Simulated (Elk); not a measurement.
DyN: near-edge spectrum at the N K edge

```yaml
crystal:
  lattice:
    - [0.00000, 2.44452, 2.44452]
    - [2.44452, 0.00000, 2.44452]
    - [2.44452, 2.44452, 0.00000]
  atoms:
    - { symbol: Dy, position: [0.00000, 0.00000, 0.00000] }
    - { symbol: N, position: [0.50000, 0.50000, 0.50000] }
```

Atoms are numbered in the order listed.

Conventional cell: a = 4.889 Å, b = 4.889 Å, c = 4.889 Å, α = 90.00°, β = 90.00°, γ = 90.00°. Dy (atom 1) has 6 N at 2.44 Å as nearest neighbours. Around N (atom 2) lie 6 Dy at 2.44 Å.

Structure from Materials Project entry mp-1410 (possibly hypothetical), not relaxed further.

Where the f shell is localised, expect the real compound to differ from this run without U.

Runs of this kind can end on a higher state of the open shell or of the magnetic order, so this needn't be the ground state of the method.

Spin–orbit coupling is left out, though it moves levels of the heavy atoms by tenths of an eV or more.

These are results of Elk 11.2.3 with local patches, DFT, PBE, all-electron APW+lo, Dirac cores, scalar-relativistic bands, not measurements.

Numerical set-up: a Γ-centred 12×12×12 k mesh, Fermi–Dirac smearing of 0.272 eV, R·Kmax = 8 on the mean sphere radius, lmax = 10, spin-polarised from start moments Dy1 up, ending with a cell moment of 5.00 μB; no run of a second program bears this one out, and levels, gaps and moments can depend on Elk's basis and start.

The N 1s shell is put among the bands by a local orbital, and Im ε is summed over dipole transitions between independent particles: no core hole and no many-body shifts, Lorentzian width 0.27 eV, then smoothed by a Gaussian of σ = 0.45 eV. The mean is that of the xx, yy and zz components. Energies count from the threshold (the core level to the lowest empty state), 376 eV on the Kohn–Sham scale; measured edges lie higher. Heights depend on the basis, and the smearing of the occupations adds weight just under the threshold. Peak positions grow less certain, by 1 to 2 eV, past some 12 eV over an onset, and fine ripples come from the finite k mesh.

Q: Where do the distinct peaks (prominence of 5 units or more within the range shown) of the orientation-averaged spectrum lie (height, with the largest as 100)?

A: 5.9 eV (84), 10.5 eV (100), 16.5 eV (34).

Q: Tabulate the spectrum, scaled to 100 at the maximum of the mean.

A: 
```
E − threshold (eV)  mean
              -1.4     3
              -0.5     8
               0.5    23
               1.4    25
               2.4    29
               3.3    40
               4.3    52
               5.2    74
               6.2    82
               7.1    65
               8.1    55
               9.0    61
              10.0    92
              11.0    92
              11.9    72
              12.9    56
              13.8    32
              14.8    26
              15.7    30
              16.7    34
              17.6    17
```

Run time: the Elk run behind this (2 atoms in its input) took 9.8 min of wall time on one thread (processor not recorded).
